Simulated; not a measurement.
**Band structure of InPd3**

```
In Pd
1.0
    -2.06615    2.06615    3.75950
     2.06615   -2.06615    3.75950
     2.06615    2.06615   -3.75950
In Pd
1 3
Cartesian
  0.0000 0.0000 0.0000
  0.0000 2.0662 1.8797
  2.0662 0.0000 1.8797
  0.0000 0.0000 3.7595
```

Atom numbers follow the list: In1, Pd2, Pd3, Pd4.

Conventional cell: a = 4.132 Å, b = 4.132 Å, c = 7.519 Å, α = 90.00°, β = 90.00°, γ = 90.00°. In (atom 1) has 12 Pd at 2.79 to 2.92 Å as nearest neighbours. Pd (atom 2) is surrounded by 4 In at 2.79 Å and 8 Pd at 2.79 to 2.92 Å. Around Pd (atom 4) lie 8 Pd at 2.79 Å and 4 In at 2.92 Å.

The cell is the one relaxed in the Materials Project (mp-1007664), not relaxed further here; entries there can be hypothetical.

Spin polarisation is left out, and whether a magnetic state lies lower isn't shown here.

Spin–orbit coupling is left out, though it moves levels of the heavy atoms by tenths of an eV or more.

Level of theory: DFT, r2SCAN, all-electron LAPW, scalar-relativistic.

The runs use a Γ-centred 12×12×12 k mesh, Fermi–Dirac smearing of 0.05 eV, basis error target 0.5 meV/atom, no spin polarisation.

Points in fractions of the reciprocal vectors of this cell: Γ (0, 0, 0), X (0, 0, 0.5), P (0.25, 0.25, 0.25), N (0, 0.5, 0), M (0.5, 0.5, -0.5), S (0.326, 0.674, -0.326), S0 (-0.326, 0.326, 0.326). The path joins them by straight lines in the order Γ–X–P–N–Γ–M–S–S0–Γ; legs that retrace an earlier one aren't tabulated. Energies are in eV from the Fermi level.

Q: Metal or insulator at this level of theory?

A: No gap opens: metallic or semimetallic.

Q: Tabulate bands 49 to 55, counted from the lowest band of the run, along the path.

A: 
```json
{"k (1/Å)": "0.00", "point": "Γ", "band 49": "-1.04", "band 50": "-1.00", "band 51": "-1.00", "band 52": "-0.33", "band 53": "2.64", "band 54": "5.26", "band 55": "5.92"}
{"k (1/Å)": "0.27", "point": "", "band 49": "-1.29", "band 50": "-1.24", "band 51": "-1.20", "band 52": "-0.43", "band 53": "3.60", "band 54": "4.20", "band 55": "4.59"}
{"k (1/Å)": "0.54", "point": "", "band 49": "-1.57", "band 50": "-1.56", "band 51": "-1.29", "band 52": "-0.55", "band 53": "2.60", "band 54": "3.21", "band 55": "3.53"}
{"k (1/Å)": "0.81", "point": "", "band 49": "-1.77", "band 50": "-1.66", "band 51": "-0.99", "band 52": "-0.63", "band 53": "0.74", "band 54": "1.18", "band 55": "2.15"}
{"k (1/Å)": "1.08", "point": "X", "band 49": "-1.10", "band 50": "-0.97", "band 51": "-0.69", "band 52": "-0.66", "band 53": "-0.62", "band 54": "-0.20", "band 55": "0.95"}
{"k (1/Å)": "1.18", "point": "", "band 49": "-1.29", "band 50": "-1.13", "band 51": "-0.69", "band 52": "-0.63", "band 53": "-0.33", "band 54": "-0.25", "band 55": "0.93"}
{"k (1/Å)": "1.28", "point": "", "band 49": "-1.60", "band 50": "-1.21", "band 51": "-0.69", "band 52": "-0.66", "band 53": "-0.37", "band 54": "0.06", "band 55": "0.88"}
{"k (1/Å)": "1.39", "point": "", "band 49": "-1.61", "band 50": "-1.33", "band 51": "-0.73", "band 52": "-0.70", "band 53": "-0.45", "band 54": "0.39", "band 55": "0.78"}
{"k (1/Å)": "1.49", "point": "P", "band 49": "-1.47", "band 50": "-1.47", "band 51": "-0.77", "band 52": "-0.70", "band 53": "-0.48", "band 54": "0.63", "band 55": "0.63"}
{"k (1/Å)": "1.68", "point": "", "band 49": "-1.38", "band 50": "-1.26", "band 51": "-0.98", "band 52": "-0.67", "band 53": "-0.54", "band 54": "1.26", "band 55": "1.34"}
{"k (1/Å)": "1.87", "point": "", "band 49": "-1.34", "band 50": "-1.24", "band 51": "-1.15", "band 52": "-0.68", "band 53": "-0.52", "band 54": "2.66", "band 55": "2.75"}
{"k (1/Å)": "2.06", "point": "", "band 49": "-1.47", "band 50": "-1.44", "band 51": "-1.33", "band 52": "-0.65", "band 53": "-0.32", "band 54": "3.41", "band 55": "3.82"}
{"k (1/Å)": "2.25", "point": "N", "band 49": "-1.57", "band 50": "-1.56", "band 51": "-1.52", "band 52": "-0.58", "band 53": "-0.23", "band 54": "3.21", "band 55": "4.01"}
{"k (1/Å)": "2.47", "point": "", "band 49": "-1.49", "band 50": "-1.45", "band 51": "-1.24", "band 52": "-0.57", "band 53": "0.44", "band 54": "3.27", "band 55": "4.09"}
{"k (1/Å)": "2.69", "point": "", "band 49": "-1.34", "band 50": "-1.31", "band 51": "-1.15", "band 52": "-0.52", "band 53": "2.09", "band 54": "3.20", "band 55": "4.57"}
{"k (1/Å)": "2.90", "point": "", "band 49": "-1.18", "band 50": "-1.12", "band 51": "-1.09", "band 52": "-0.40", "band 53": "2.86", "band 54": "4.04", "band 55": "5.63"}
{"k (1/Å)": "3.12", "point": "Γ", "band 49": "-1.04", "band 50": "-1.00", "band 51": "-1.00", "band 52": "-0.33", "band 53": "2.64", "band 54": "5.26", "band 55": "5.92"}
{"k (1/Å)": "3.33", "point": "", "band 49": "-1.14", "band 50": "-1.13", "band 51": "-0.97", "band 52": "-0.33", "band 53": "1.68", "band 54": "4.79", "band 55": "4.79"}
{"k (1/Å)": "3.54", "point": "", "band 49": "-1.27", "band 50": "-1.12", "band 51": "-0.79", "band 52": "-0.33", "band 53": "-0.05", "band 54": "3.22", "band 55": "3.22"}
{"k (1/Å)": "3.75", "point": "", "band 49": "-1.08", "band 50": "-1.08", "band 51": "-1.07", "band 52": "-0.64", "band 53": "-0.34", "band 54": "1.74", "band 55": "1.74"}
{"k (1/Å)": "3.96", "point": "M", "band 49": "-1.11", "band 50": "-0.59", "band 51": "-0.43", "band 52": "-0.43", "band 53": "-0.34", "band 54": "0.84", "band 55": "0.84"}
{"k (1/Å)": "4.09", "point": "", "band 49": "-1.11", "band 50": "-0.62", "band 51": "-0.57", "band 52": "-0.43", "band 53": "-0.43", "band 54": "0.47", "band 55": "1.20"}
{"k (1/Å)": "4.22", "point": "", "band 49": "-1.19", "band 50": "-0.96", "band 51": "-0.62", "band 52": "-0.44", "band 53": "-0.41", "band 54": "-0.32", "band 55": "1.94"}
{"k (1/Å)": "4.35", "point": "", "band 49": "-1.58", "band 50": "-1.25", "band 51": "-1.02", "band 52": "-0.45", "band 53": "-0.42", "band 54": "-0.31", "band 55": "2.83"}
{"k (1/Å)": "4.49", "point": "S", "band 49": "-1.78", "band 50": "-1.41", "band 51": "-1.39", "band 52": "-0.47", "band 53": "-0.10", "band 54": "-0.06", "band 55": "3.81"}
{"k (1/Å)": "4.73", "point": "", "band 49": "-1.55", "band 50": "-1.54", "band 51": "-1.48", "band 52": "-0.54", "band 53": "-0.20", "band 54": "1.32", "band 55": "5.07"}
{"k (1/Å)": "4.96", "point": "", "band 49": "-1.57", "band 50": "-1.56", "band 51": "-1.52", "band 52": "-0.58", "band 53": "-0.23", "band 54": "3.21", "band 55": "4.01"}
{"k (1/Å)": "5.20", "point": "", "band 49": "-1.55", "band 50": "-1.54", "band 51": "-1.48", "band 52": "-0.54", "band 53": "-0.20", "band 54": "1.32", "band 55": "5.07"}
{"k (1/Å)": "5.44", "point": "S0", "band 49": "-1.78", "band 50": "-1.41", "band 51": "-1.39", "band 52": "-0.47", "band 53": "-0.10", "band 54": "-0.06", "band 55": "3.81"}
{"k (1/Å)": "5.69", "point": "", "band 49": "-1.99", "band 50": "-1.49", "band 51": "-1.39", "band 52": "-0.50", "band 53": "0.84", "band 54": "0.93", "band 55": "5.71"}
{"k (1/Å)": "5.94", "point": "", "band 49": "-1.70", "band 50": "-1.57", "band 51": "-1.22", "band 52": "-0.50", "band 53": "2.14", "band 54": "2.65", "band 55": "5.11"}
{"k (1/Å)": "6.18", "point": "", "band 49": "-1.27", "band 50": "-1.17", "band 51": "-1.14", "band 52": "-0.42", "band 53": "3.45", "band 54": "3.78", "band 55": "5.01"}
{"k (1/Å)": "6.43", "point": "Γ", "band 49": "-1.04", "band 50": "-1.00", "band 51": "-1.00", "band 52": "-0.33", "band 53": "2.64", "band 54": "5.26", "band 55": "5.92"}
```

Time and hardware: the run behind this (4 atoms in its input) needed 7.5 min on one thread (processor not recorded). Command: `dft run input.yaml --threads 1 --pin off --max-ram 4096MiB --backend cpu --events-out ev --progress --plain --runs-dir out`. The program was a development build.
